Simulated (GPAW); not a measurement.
# TiSi (Amm2) in GPAW: convergence with convergence criteria

Aim: find how far convergence criteria must go before the results for TiSi settle, at r2SCAN. This setting moves, with any that are tied to it; all else stays.

Everything below comes from runs of GPAW 26.7.0. Logs are shortened: lines on timing, memory, paths and dates and some standing lists are left out, and cuts for length are marked. The log counts tension as positive stress, the text compression.

## (1) The crystal as given

The structure is orthorhombic, space group Amm2 (No. 38). The conventional cell has a = 3.799 Å, b = 3.613 Å, c = 4.279 Å, α = 90.00°, β = 90.00°, γ = 90.00°. Around Ti (site symmetry mm2) lie 8 Si at 2.62 to 2.90 Å and 4 Ti at 2.80 Å. Si (site symmetry mm2) is surrounded by 8 Ti at 2.62 to 2.90 Å and 4 Si at 2.80 Å.

The cell comes from a database or a generator and needn't be the stable form of this composition.

## (2) With convergence criteria density=0.001 energy=0.01 eigenstates=0.0001

Input file run.py:

```python
from ase.dft.bandgap import bandgap
from ase.io import read, write
from ase.units import GPa
from gpaw import GPAW, PW

atoms = read('POSCAR')

calc = GPAW(mode=PW(600),
            xc='MGGA_X_R2SCAN+MGGA_C_R2SCAN',
            kpts={'size': (5, 7, 7), 'gamma': True},
            occupations={'name': 'fermi-dirac', 'width': 0.05},
            nbands=18,
            convergence={'density': 0.001, 'energy': 0.01, 'eigenstates': 0.0001},
            maxiter=100,
            txt='gpaw.txt')
atoms.calc = calc
energy = atoms.get_potential_energy()
forces = atoms.get_forces()
stress = atoms.get_stress()
calc.write('gs.gpw')
write('result.traj', atoms)
print(f'Energy: {energy:.6f} eV')
print('Forces (eV/A):')
print(forces.round(4))
print('Stress (GPa):', (stress / GPa).round(3))
print('Fermi level:', round(calc.get_fermi_level(), 4), 'eV')
print(f'Gap: {bandgap(calc)[0]:.4f} eV, direct: {bandgap(calc, direct=True)[0]:.4f} eV')
```

Input file POSCAR:

```
TiSi
1.0
    3.7989490000      0.0000000000      0.0000000000
    0.0000000000      1.8066970000      2.1394810000
    0.0000000000     -1.8066970000      2.1394810000
Ti Si
1 1
Direct
    0.0000000000      0.0448360000      0.0448360000
    0.5000000000      0.5566640000      0.5566640000
```

Potentials or basis: GPAW PAW data sets (gpaw-data 1.2.1), pw.

Launch:

```sh
OMP_NUM_THREADS=1 python run.py
```

Wall time 54 s (1 thread of Arm Neoverse N1, shared host); peak memory 0.25 GiB.

What came out:

```yaml
Free_energy: -21.0898 eV
Pressure: -1.9 GPa
Largest_force: 0.052 eV/Å
Band_gap_on_the_k_mesh: none (metal or under the smearing width)
```

## (3) With convergence criteria default

run.py: that of step 2 with these lines changed.

```diff
@@ -12,3 +12,2 @@
             nbands=18,
-            convergence={'density': 0.001, 'energy': 0.01, 'eigenstates': 0.0001},
             maxiter=100,
```

POSCAR is that of step 2.

Potentials or basis: GPAW PAW data sets (gpaw-data 1.2.1), pw.

Launch:

```sh
OMP_NUM_THREADS=1 python run.py
```

Wall time 70 s (1 thread of Arm Neoverse N1, shared host); peak memory 0.25 GiB.

It converged, with:

```
Free energy            : -21.0898 eV
Pressure               : -1.9 GPa
Largest force          : 0.052 eV/Å
Band gap on the k mesh : none (metal or under the smearing width)
```

## (4) With convergence criteria density=1e-05 energy=1e-05

run.py: that of step 3 with these lines changed.

```diff
@@ -12,2 +12,3 @@
             nbands=18,
+            convergence={'density': 1e-05, 'energy': 1e-05},
             maxiter=100,
```

POSCAR is that of step 3.

Launch:

```sh
OMP_NUM_THREADS=1 python run.py
```

Run time: 73 s. Hardware: 1 thread of Arm Neoverse N1, shared host; peak memory 0.25 GiB.

It converged, with:

| Property | Result |
| --- | --- |
| Free energy | -21.0898 eV |
| Pressure | -1.9 GPa |
| Largest force | 0.052 eV/Å |
| Band gap on the k mesh | none (metal or under the smearing width) |

## (5) With convergence criteria density=1e-05 forces=0.0001

run.py: that of step 4 with these lines changed.

```diff
@@ -12,3 +12,3 @@
             nbands=18,
-            convergence={'density': 1e-05, 'energy': 1e-05},
+            convergence={'density': 1e-05, 'forces': 0.0001},
             maxiter=100,
```

POSCAR is that of step 4.

Launch:

```sh
OMP_NUM_THREADS=1 python run.py
```

Run time: 76 s. Hardware: 1 thread of Arm Neoverse N1, shared host; peak memory 0.25 GiB.

The run converged. Its results:

```
Free energy            : -21.0898 eV
Pressure               : -1.9 GPa
Largest force          : 0.052 eV/Å
Band gap on the k mesh : none (metal or under the smearing width)
```

## (6) With convergence criteria density=1e-06 energy=1e-06 eigenstates=1e-10

run.py: that of step 5 with these lines changed.

```diff
@@ -12,3 +12,3 @@
             nbands=18,
-            convergence={'density': 1e-05, 'forces': 0.0001},
+            convergence={'density': 1e-06, 'energy': 1e-06, 'eigenstates': 1e-10},
             maxiter=100,
```

POSCAR is that of step 5.

Potentials or basis: GPAW PAW data sets (gpaw-data 1.2.1), pw.

Launch:

```sh
OMP_NUM_THREADS=1 python run.py
```

gpaw.txt:

```text
__  _  _
 | _ |_)|_||  |
 |__||  | ||/\| - 26.7.0

Input parameters:
  mode=PW(ecut=600.0),
  convergence={'density': 1e-06, 'energy': 1e-06, 'eigenstates': 1e-10},
  kpts=MonkhorstPack(size=(5, 7, 7), gamma=True),
  maxiter=100,
  nbands=18,
  occupations=Occupations(name='fermi-dirac', width=0.05),
  xc=XC(name='MGGA_X_R2SCAN+MGGA_C_R2SCAN')

Diagonalizing LCAO Hamiltonian
Converting LCAO to pw mode

           Si

       Ti

Atoms  # Å, Bohr magnetons
|   | symbol |        x |         y |        z |    initial magnetic moments |
|---|--------|----------|-----------|----------|-----------------------------|
| 0 |     Ti | 0.000000 | -0.000000 | 0.191852 | ( 0.0000,  0.0000,  0.0000) |
| 1 |     Si | 1.899474 |  0.000000 | 2.381944 | ( 0.0000,  0.0000,  0.0000) |

Unit cell  # Å
| periodic |        x |         y |        z |  lengths |    angles |
|----------|----------|-----------|----------|----------|-----------|
|      yes | 3.798949 |  0.000000 | 0.000000 | 3.798949 | 80.359223 |
|      yes | 0.000000 |  1.806697 | 2.139481 | 2.800274 | 90.000000 |
|      yes | 0.000000 | -1.806697 | 2.139481 | 2.800274 | 90.000000 |

Number of symmetries: 4
Symmetry operations  # r_c * U_cc + t_c -> r_c
|   | kind |            matrix            |
|---|------|------------------------------|
| 0 |  E   |  1, 0, 0,  0, 1, 0,  0, 0, 1 |
| 1 |  σ   |  1, 0, 0,  0, 0, 1,  0, 1, 0 |
| 2 |  σ   | -1, 0, 0,  0, 1, 0,  0, 0, 1 |
| 3 |  C2  | -1, 0, 0,  0, 0, 1,  0, 1, 0 |

BZ-sampling:
  Number of BZ points: 245
  Number of IBZ points: 48

  Monkhorst-Pack size: [5, 7, 7]
  Monkhorst-Pack shift: [0, 0, 0]

K-points  # in reciprocal-cell coordinates
|     |                                coordinates |     weight |
|-----|--------------------------------------------|------------|
|   0 | (  0.00000000,   0.00000000,   0.00000000) | 0.00408163 |
|   1 | (  0.00000000,   0.14285714,  -0.14285714) | 0.00816327 |
|   2 | (  0.00000000,   0.14285714,   0.00000000) | 0.01632653 |
|   3 | (  0.00000000,   0.14285714,   0.14285714) | 0.00816327 |
|   4 | (  0.00000000,   0.28571429,  -0.28571429) | 0.00816327 |
|   5 | (  0.00000000,   0.28571429,  -0.14285714) | 0.01632653 |
|   6 | (  0.00000000,   0.28571429,   0.00000000) | 0.01632653 |
|   7 | (  0.00000000,   0.28571429,   0.14285714) | 0.01632653 |
|   8 | (  0.00000000,   0.28571429,   0.28571429) | 0.00816327 |
|   9 | (  0.00000000,   0.42857143,  -0.42857143) | 0.00816327 |
| ... |                                            |            |
|  47 | (  0.40000000,   0.42857143,   0.42857143) | 0.01632653 |

Plane wave coefficients: 1005
Cutoff: 600.0 eV

Spin-components: 1 (collinear spins)
Bands:           18
Projectors:      11
Spin-degeneracy: 2
Datatype:        complex128

Parallelization:
  kpt:    1
  domain: 1
  band:   1

Density:
  Valence electrons: 16.0
  Components: 1
  Grid points: [24 16 16]
  Charge: 0.0  # |e|

Potential:
  Grid points: [24 16 16]

species:
  Ti:
    name:    Titanium
    Z:       22.0
    valence: 12
    core:    10
    charge:  0.0  # [|e|]
    compensation charges:
      type: gauss
      rc: 0.38  # [Å]
      lmax: 2
    cutoffs:
      filter: 2.23  # [Å]
      core: 1.02  # [Å]
    projectors
    | kind |    occ | energy [eV] | rcut [Å] |
    |------|--------|-------------|----------|
    |   3s |  2.000 |     -62.623 |    1.270 |
    |   4s |  2.000 |      -4.466 |    1.270 |
    |   3p |  6.000 |     -38.862 |    1.058 |
    |   4p |  0.000 |      -1.466 |    1.058 |
    |   3d |  2.000 |      -4.258 |    1.058 |
    |    d |        |      22.953 |    1.058 |

    Using partial waves for Ti as LCAO basis

  Si:
    name:    Silicon
    Z:       14.0
    valence: 4
    core:    10
    charge:  0.0  # [|e|]
    compensation charges:
      type: gauss
      rc: 0.33  # [Å]
      lmax: 2
    cutoffs:
      filter: 1.86  # [Å]
      core: 2.06  # [Å]
    projectors
    | kind |    occ | energy [eV] | rcut [Å] |
    |------|--------|-------------|----------|
    |   3s |  2.000 |     -10.812 |    1.058 |
    |   3p |  2.000 |      -4.081 |    1.058 |
    |    s |        |      16.399 |    1.058 |
    |    p |        |      23.130 |    1.058 |
    |    d |        |       0.000 |    1.058 |

    Using partial waves for Si as LCAO basis

Reference energy: -31110.358532  # eV

eigensolver:
  PPCG
  Converge bands: occupied
  niter=2

density mixing:
  MSR1-Mixer
  Pratt-step length: 0.05
  Maximum mixing coefficient: 0.75
  Old densities: 10
  SVD Regularization: 0.005
  Good broyden scale: 1.0
  Trust region scale: 1.0
  Backstep threshold: 4.0
  History deletion threshold: 6.0
  Fourier metric: weight=20.0, sigma=0.015

occupation numbers:
  Fermi-Dirac:
    width: 0.0500  # eV

poisson solver:
  ecut: 4800.0  # eV

xc functional:
  name: MGGA_X_R2SCAN+MGGA_C_R2SCAN with 2 nearest neighbor stencil

convergence criteria:
- Maximum integral of absolute [dens]ity change: 1e-06 electrons / valence electron
- Maximum [total energy] change in last 3 cyles: 1e-06 eV / valence electron
- Maximum integral of absolute [eigenst]ate change: 1e-10 eV^2 / valence electron
maximum number of iterations: 100

SCF iterations
|iter     | |      energy | eigst |  dens |
|---------|-|-------------|-------|-------|
|iter:   1| |  -25.352768 | +0.27 |       |
|iter:   2| |  -21.124876 | -1.59 | -1.22 |
|iter:   3| |  -23.496829 | -0.64 | -1.23 |
|iter:   4| |  -21.059269 | -1.06 | -0.77 |
|iter:   5| |  -21.088671 | -2.05 | -1.49 |
|iter:   6| |  -21.088196 | -3.35 | -1.94 |
|iter:   7| |  -21.086450 | -3.58 | -2.08 |
|iter:   8| |  -21.086629 | -5.00 | -2.97 |
|iter:   9| |  -21.086652 | -5.53 | -3.33 |
|iter:  10| |  -21.086652 | -7.05 | -4.32 |
|iter:  11| |  -21.086653c| -8.09 | -4.72 |
|iter:  12| |  -21.086653c| -9.88 | -5.47 |
|iter:  13| |  -21.086653c|-10.22c| -6.09c|

Converged in 13 steps
Energy contributions relative to reference atoms: (reference = -31110.358532)

Energy contributions:
  Kinetic:           8.065223
  Coulomb:          -5.973516
  Zero:             -0.208746
  External:          0.000000
  Xc:              -22.966515
  Entropy:          -0.006197
  Spinorbit:         0.000000
  ----------------------------
  Free energy:     -21.089751
  Extrapolated:    -21.086653

dipole moment: (-12.070689, 0.000000, -10.965326)  # |e|*Ang

Fermi level: 9.892
Eigenvalues  # (at kpt = [0.000, 0.000, 0.000])
| band index |      eig [eV] | occ [0-2] |
|------------|---------------|-----------|
|          0 |       -49.215 |     2.000 |
|          1 |       -24.590 |     2.000 |
|          2 |       -24.150 |     2.000 |
|          3 |       -24.067 |     2.000 |
|          4 |        -2.562 |     2.000 |
|          5 |         7.347 |     2.000 |
[... 8 lines left out ...]
|         14 |        18.701 |     0.000 |
|         15 |        23.062 |     0.000 |
|        ... |               |           |
|         17 |        27.655 |     0.000 |

No gap
No difference between direct/indirect transitions

Forces  # eV/Ang
|       x |       y |        z |
|---------|---------|----------|
| 0.00000 | 0.00000 |  0.05240 |  # Ti   0
| 0.00000 | 0.00000 | -0.05229 |  # Si   1

Stress tensor  # eV/Ang^3
|        x |         y |        z |
|----------|-----------|----------|
| 0.005966 |  0.000000 | 0.000000 |
| 0.000000 | -0.002301 | 0.000000 |
| 0.000000 |  0.000000 | 0.031228 |

# Writing to gs.gpw (mode='')
```

It took 80 s on 1 thread of Arm Neoverse N1, shared host; peak memory 0.25 GiB.

What came out:

```yaml
Free_energy: -21.0898 eV
Pressure: -1.9 GPa
Largest_force: 0.052 eV/Å
Band_gap_on_the_k_mesh: none (metal or under the smearing width)
```

## (7) Summary

```csv
convergence criteria,"energy less the tightest run, at zero smearing (meV/atom)",SCF cycles,CPU time (s),peak memory (GiB)
density=0.001 energy=0.01 eigenstates=0.0001,0.00,9,54,0.25
default,0.00,11,70,0.25
density=1e-05 energy=1e-05,0.00,12,73,0.25
density=1e-05 forces=0.0001,0.00,13,76,0.25
density=1e-06 energy=1e-06 eigenstates=1e-10,0.00,13,80,0.25
```

Against the tightest run, the energy stays within 1 meV/atom from density=0.001 energy=0.01 eigenstates=0.0001 on. The tightest run that finished is the yardstick and may itself not be fully converged.

Caveats: the PAW data sets were made with another functional, which shifts forces and pressure a little.
